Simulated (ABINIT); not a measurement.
Input of an ABINIT 10.8.3 (patched build) run:

Contents of run.abi:

```
# Pseudopotentials
pp_dirpath "./"
pseudos "Zr.GGA_PBE-JTH.xml, O.GGA_PBE-JTH.xml"

# Structure
acell 3.5992763378 3.5992763378 3.5992763378 Angstrom
rprim
     0.0000000000     0.7071067812     0.7071067812
     0.7071067812     0.0000000000     0.7071067812
     0.7071067812     0.7071067812     0.0000000000
ntypat 2
znucl 40 8
natom 3
typat 1 2 2
xred
     0.0000000000     0.0000000000     0.0000000000
     0.7500000000     0.7500000000     0.7500000000
     0.2500000000     0.2500000000     0.2500000000

# Plane-wave basis
ecut 23.0
pawecutdg 45.0
pawxcdev 0

# k points
kptopt 1
ngkpt 9 9 9
nshiftk 1
shiftk 0.0 0.0 0.0

# Exchange and correlation
ixc 11

# Bands and occupations
nband 16
occopt 3
tsmear 0.05 eV

# DFT+U
usepawu 1
lpawu 2 -1
upawu 4.0 0.0 eV
jpawu 0.0 0.0 eV

# SCF cycle
nstep 100
tolvrs 1.0e-9

# Output
iomode 3
prtwf 0
prteig 0
prtebands 0
enunit 2
prtden 1
prtvha 1
prtvclmb 1
prtpot 1
```

Potentials or basis: JTH PAW PBE v2.0.

Command:

```console
$ abinit run.abi > log 2>&1
```

Task: Estimate the band gap on the k mesh.

Result: 4.12 eV, indirect (least direct gap 4.38 eV).

Task: Estimate the pressure.

Result: 8.1 GPa.

Eigenvalues of the final occupation matrices:
```csv
site,spin,trace,eigenvalues
atom 1,1,0.39,0.04 0.04 0.11 0.11 0.11
```

Caveat: an odd mesh through Γ misses points on the zone boundary, where band edges often lie.

Time and hardware: the PBE+U single point behind this (3 atoms in its input) took 25 s on one thread of AMD EPYC 7R43 (Zen 3). The host was shared, so the time is rough.
